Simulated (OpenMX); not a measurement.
# Mo in OpenMX: reference runs

Aim: a first look at Mo with PBE, on the cell as given.

Program: OpenMX 3.8.5. These are calculated values, not measurements. Logs are shortened: lines on timing, memory, paths and dates and some standing lists are left out, and cuts for length are marked.

## (1) The cell of the first run

The cell holds a slab with vacuum, 6 atoms: a = 2.850 Å, b = 2.850 Å, c = 25.075 Å, α = 90.00°, β = 90.00°, γ = 90.00°.

## (2) Single point, PBE (the (1 0 0) slab of Mo, cut from the database cell, not relaxed)

File Mo.dat:

```
System.CurrrentDirectory             ./
System.Name                          Mo
DATA.PATH                            ./DFT_DATA13
level.of.stdout                      1
level.of.fileout                     1
Species.Number                       2
<Definition.of.Atomic.Species
  Mo  Mo7.0-s3p2d2           Mo_PBE13
  E   H7.0-s2p1              E
Definition.of.Atomic.Species>

Atoms.Number                         8
Atoms.SpeciesAndCoordinates.Unit     FRAC
<Atoms.SpeciesAndCoordinates
    1  Mo    0.5000000000    0.5000000000    0.2991026919   7.000  7.000
    2  Mo    0.0000000000    0.0000000000    0.3794616152   7.000  7.000
    3  Mo    0.5000000000    0.5000000000    0.4598205384   7.000  7.000
    4  Mo    0.0000000000    0.0000000000    0.5401794616   7.000  7.000
    5  Mo    0.5000000000    0.5000000000    0.6205383848   7.000  7.000
    6  Mo    0.0000000000    0.0000000000    0.7008973081   7.000  7.000
    7  E     0.0000000000    0.0000000000    0.7886340977   0.000  0.000
    8  E     0.5000000000    0.5000000000    0.2113659023   0.000  0.000
Atoms.SpeciesAndCoordinates>

Atoms.UnitVectors.Unit               Ang
<Atoms.UnitVectors
     2.8496403282   -0.0000000000    0.0000000000
    -0.0000000000    2.8496403282    0.0000000000
     0.0000000000    0.0000000000   25.0750000000
Atoms.UnitVectors>

scf.XcType                           GGA-PBE
scf.SpinPolarization                 off
scf.ElectronicTemperature            580.226
scf.energycutoff                     400.0
scf.maxIter                          100
scf.EigenvalueSolver                 band
scf.Kgrid                            9 9 1
scf.Mixing.Type                      rmm-diisk
scf.Init.Mixing.Weight               0.05
scf.Min.Mixing.Weight                0.001
scf.Max.Mixing.Weight                0.3
scf.Mixing.History                   25
scf.Mixing.StartPulay                8
scf.criterion                        1.0e-8
MD.Type                              nomd
```

Potentials or basis: OpenMX 2013 PBE set, Mo7.0-s3p2d2, grid cutoff 400 Ry.

Command:

```bash
$ openmx Mo.dat -nt 1 > Mo.std
```

Mo.out:

```text
Required cutoff energy (Ryd) for 3D-grids = 400.0000
      Used cutoff energy (Ryd) for 3D-grids = 416.9251, 416.9251, 395.6058
  Num. of grids of a-, b-, and c-axes = 35, 35, 300

  Num.Grid1.    35
  Num.Grid2.    35
  Num.Grid3.   300

  Cell_Volume =   1374.097487872212 (Bohr^3)
  GridVol     =      0.003739040783 (Bohr^3)
  Cell vectors (bohr) of the grid cell (gtv)
    gtv_a =  0.153858268180, -0.000000000000,  0.000000000000
    gtv_b = -0.000000000000,  0.153858268180,  0.000000000000
    gtv_c =  0.000000000000,  0.000000000000,  0.157949597212
    |gtv_a| =  0.153858268180
    |gtv_b| =  0.153858268180
    |gtv_c| =  0.157949597212

***********************************************************

***********************************************************
                  SCF history at MD= 1
***********************************************************

   SCF=   1  NormRD=  1.000000000000  Uele= -87.786420475104
   SCF=   2  NormRD=  9.656614535359  Uele= -85.609701540091
   SCF=   3  NormRD=  9.546616715775  Uele= -85.620079064575
   SCF=   4  NormRD=  5.176319271127  Uele= -86.092206005295
   SCF=   5  NormRD=  3.041691362315  Uele= -86.558391557752
   SCF=   6  NormRD=  2.407083138019  Uele= -87.029266699046
   SCF=   7  NormRD=  1.745063436503  Uele= -87.843252039938
   SCF=   8  NormRD=  1.404121069260  Uele= -88.538888285765
   SCF=   9  NormRD=  3.210579272328  Uele= -88.899835812891
   SCF=  10  NormRD=  0.196068737562  Uele= -89.573261182381
[... 9 lines left out ...]
   SCF=  20  NormRD=  0.000876469971  Uele= -89.659802715891
   SCF=  21  NormRD=  0.000223031063  Uele= -89.659812285126
   SCF=  22  NormRD=  0.000046150183  Uele= -89.659820438331
   SCF=  23  NormRD=  0.000014052746  Uele= -89.659812549152
   SCF=  24  NormRD=  0.000002262058  Uele= -89.659810800696
   SCF=  25  NormRD=  0.000001270245  Uele= -89.659810323105
   SCF=  26  NormRD=  0.000000673973  Uele= -89.659810275253
   SCF=  27  NormRD=  0.000000287137  Uele= -89.659810240402
   SCF=  28  NormRD=  0.000000072810  Uele= -89.659810210259
   SCF=  29  NormRD=  0.000000003190  Uele= -89.659810202551

***********************************************************
        Total energy (Hartree) at MD = 1
***********************************************************

  Uele.        -89.659810202551

  Ukin.        133.440283100813
  UH0.       -4747.664044481406
  UH1.           0.104470181520
  Una.        -172.493779397183
  Unl.          15.721322534952
  Uxc0.        -30.456432113874
  Uxc1.        -30.456432113874
  Ucore.      4412.106352267680
[... 149 lines left out ...]
   [... 74 higher levels ...]

   [... 38 further k-points ...]

   kloop=40
   k1=   0.00000 k2=  -0.00000 k3=   0.00000

    1   -2.40059672829013  -2.40059672829013
    2   -2.40043042841497  -2.40043042841497
    3   -2.39606427795248  -2.39606427795248
    4   -2.39503859252988  -2.39503859252988
    5   -2.39149460080387  -2.39149460080387
    6   -2.38738482869405  -2.38738482869405
[... 42 lines left out ...]
   49   -0.10167302024834  -0.10167302024834
   50   -0.09761672172317  -0.09761672172317
   [... 74 higher levels ...]

***********************************************************
                   Mulliken populations
***********************************************************

  Total spin moment (muB)   0.000000000

                    Up spin      Down spin     Sum           Diff
      1   Mo      6.987303524  6.987303524  13.974607048   0.000000000
      2   Mo      6.981894224  6.981894224  13.963788447   0.000000000
      3   Mo      7.001953884  7.001953884  14.003907768   0.000000000
      4   Mo      7.001947364  7.001947364  14.003894728   0.000000000
      5   Mo      6.981901883  6.981901883  13.963803766   0.000000000
      6   Mo      6.987302151  6.987302151  13.974604301   0.000000000
      7    E      0.028848363  0.028848363   0.057696726   0.000000000
      8    E      0.028848607  0.028848607   0.057697215   0.000000000

 Sum of MulP: up   =    42.00000 down          =    42.00000
              total=    84.00000 ideal(neutral)=    84.00000

  Decomposed Mulliken populations

    1   Mo          Up spin      Down spin     Sum           Diff
            multiple
  s           0    0.999029372  0.999029372   1.998058744   0.000000000
   sum over m      0.999029372  0.999029372   1.998058744   0.000000000
  s           1    0.388729760  0.388729760   0.777459521   0.000000000
   sum over m      0.388729760  0.388729760   0.777459521   0.000000000
  s           2   -0.008985247 -0.008985247  -0.017970494   0.000000000
   sum over m     -0.008985247 -0.008985247  -0.017970494   0.000000000
   sum over m+mul  1.378773885  1.378773885   2.757547770   0.000000000
  px          0    0.996736672  0.996736672   1.993473344   0.000000000
  py          0    0.996736681  0.996736681   1.993473361   0.000000000
  pz          0    0.997782976  0.997782976   1.995565952   0.000000000
   sum over m      2.991256328  2.991256328   5.982512657   0.000000000
  px          1    0.073388773  0.073388773   0.146777547   0.000000000
  py          1    0.073389342  0.073389342   0.146778685   0.000000000
  pz          1    0.055965318  0.055965318   0.111930637   0.000000000
[... 189 lines left out ...]
    8    E          Up spin      Down spin     Sum           Diff
            multiple
  s           0    0.012827823  0.012827823   0.025655646   0.000000000
   sum over m      0.012827823  0.012827823   0.025655646   0.000000000
  s           1    0.006590664  0.006590664   0.013181328   0.000000000
   sum over m      0.006590664  0.006590664   0.013181328   0.000000000
   sum over m+mul  0.019418487  0.019418487   0.038836974   0.000000000
  px          0    0.006204427  0.006204427   0.012408854   0.000000000
  py          0    0.006204475  0.006204475   0.012408950   0.000000000
  pz          0   -0.002978781 -0.002978781  -0.005957563   0.000000000
   sum over m      0.009430120  0.009430120   0.018860241   0.000000000
   sum over m+mul  0.009430120  0.009430120   0.018860241   0.000000000

***********************************************************
       xyz-coordinates (Ang) and forces (Hartree/Bohr)
***********************************************************

<coordinates.forces
  8
    1    Mo     1.42482   1.42482   7.50000  -0.000000000027  0.000000000000  0.006133202460
    2    Mo     0.00000   0.00000   9.51500   0.000000000067 -0.000000000000 -0.003772839296
    3    Mo     1.42482   1.42482  11.53000  -0.000000000015  0.000000000000 -0.001932136264
    4    Mo     0.00000   0.00000  13.54500  -0.000000000014  0.000000000000  0.002068242518
    5    Mo     1.42482   1.42482  15.56000   0.000000000067  0.000000000000  0.004357413301
    6    Mo     0.00000   0.00000  17.57500  -0.000000000026 -0.000000000000 -0.006601371176
    7     E     0.00000   0.00000  19.77500  -0.000000000026  0.000000000000  0.000057534030
    8     E     1.42482   1.42482   5.30000  -0.000000000026 -0.000000000000 -0.000058097379
coordinates.forces>

***********************************************************
       Fractional coordinates of the final structure
***********************************************************

     1     Mo     0.50000000000000   0.50000000000000   0.29910269190000
     2     Mo     0.00000000000000   0.00000000000000   0.37946161520000
     3     Mo     0.50000000000000   0.50000000000000   0.45982053840000
     4     Mo     0.00000000000000   0.00000000000000   0.54017946160000
     5     Mo     0.50000000000000   0.50000000000000   0.62053838480000
     6     Mo     0.00000000000000   0.00000000000000   0.70089730810000
     7      E     0.00000000000000   0.00000000000000   0.78863409770000
     8      E     0.50000000000000   0.50000000000000   0.21136590230000
```

Mo.std:

```text
*******************************************************
 Welcome to OpenMX   Ver. 3.8.5
 Copyright (C), 2002-2014, T. Ozaki
 OpenMX comes with ABSOLUTELY NO WARRANTY.
 This is free software, and you are welcome to
 redistribute it under the constitution of the GNU-GPL.
*******************************************************
[... 242 lines left out ...]
  Uzs   =       0.000000000000
  Uzo   =       0.000000000000
  Uef   =       0.000000000000
  UvdW  =       0.000000000000
  Utot  =    -419.698260021372

*******************************************************
             MD or geometry opt. at MD = 1
*******************************************************

outputting data on grids to files...

The calculation was normally finished.
```

Run time: 4.8 min. Hardware: 1 thread of Arm Neoverse V2, shared host; peak memory 1.8 GiB.

Results:

```
Free energy            : -11420.6464 eV
Largest force          : 0.339 eV/Å
Band gap on the k mesh : none (metal or under the smearing width)
Work function          : 4.08 eV
```

Forces in eV/Å, atoms in the order of the input:
```
Mo   0.000  0.000  0.315
Mo   0.000  0.000 -0.194
Mo   0.000  0.000 -0.099
Mo   0.000  0.000  0.106
Mo   0.000  0.000  0.224
Mo   0.000  0.000 -0.339
```

Caveat: the basis of atomic orbitals isn't converged, which shifts pressures, moduli and gaps.
